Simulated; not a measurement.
**How much do the gradients of Mg2BO3F depend on the method?**

Cell: a COD entry, its atoms then relaxed with PBE in this cell.

Space group Pnma (No. 62); a = 9.3300, b = 3.0980, c = 9.3900 Å.

```csv
site,Wyckoff,site symmetry,x,y,z
Mg1,4c,.m.,0.1341,0.7500,0.9286
Mg5,4c,.m.,0.3988,0.2500,0.8192
B,4c,.m.,0.1737,0.7500,0.6292
O13,4c,.m.,0.2579,0.7500,0.7513
O17,4c,.m.,0.0287,0.7500,0.6420
O21,4c,.m.,0.2393,0.7500,0.4960
F,4c,.m.,0.9911,0.2500,0.8894
```

One atom of each set is listed.

First run. All values are calculated (DFT, PBE, plane waves and PAW, scalar-relativistic, 420 eV cutoff, Γ-centred 3×7×3 k-points, Fermi–Dirac smearing 0.02 eV), not measured.

```tsv
site	V_zz (10²¹ V/m²)	η
Mg1	1.01	0.38
Mg5	1.50	0.46
B	2.77	0.17
O13	-5.82	0.85
O17	-7.57	0.54
O21	-5.82	0.94
F	0.43	0.16
```

Second run. The same atoms and settings, except that the functional is r2SCAN and the cutoff is 500 eV.

(1) Given the first result, estimate the second.

Answers

(1) 

```json
{"site": "Mg1", "V_zz": "0.99", "η": "0.39", "change of V_zz": "-0.02"}
{"site": "Mg5", "V_zz": "1.53", "η": "0.46", "change of V_zz": "+0.03"}
{"site": "B", "V_zz": "2.89", "η": "0.17", "change of V_zz": "+0.12"}
{"site": "O13", "V_zz": "-5.92", "η": "0.83", "change of V_zz": "-0.10"}
{"site": "O17", "V_zz": "-7.61", "η": "0.55", "change of V_zz": "-0.04"}
{"site": "O21", "V_zz": "-5.90", "η": "0.92", "change of V_zz": "-0.08"}
{"site": "F", "V_zz": "0.48", "η": "0.21", "change of V_zz": "+0.05"}
```

The largest change of V_zz is on B, from 2.77 to 2.89. In per cent, |V_zz| changes by -2 to +3 on Mg, +4 on B, 0 to +2 on O (all sites that start above 0.5). On F V_xx and V_yy change places (or their axes turn by over 50°), so the two values of η hide a larger change.

For the first run: At this cell the principal stresses reach 5 GPa in size with PBE, which can matter for small gradients.

Of two timed runs behind this (inputs of 28 atoms), the shorter took 77 s of wall time and the longer 1.8 min, on one thread of Intel Xeon Platinum 8259CL (Skylake/Cascade Lake). Launch command: `dft run input.yaml --threads 1 --pin off --max-ram 3072MiB --backend cpu --events-out ev --progress --plain --runs-dir out`. The hosts were shared with other jobs. The program was a development build.
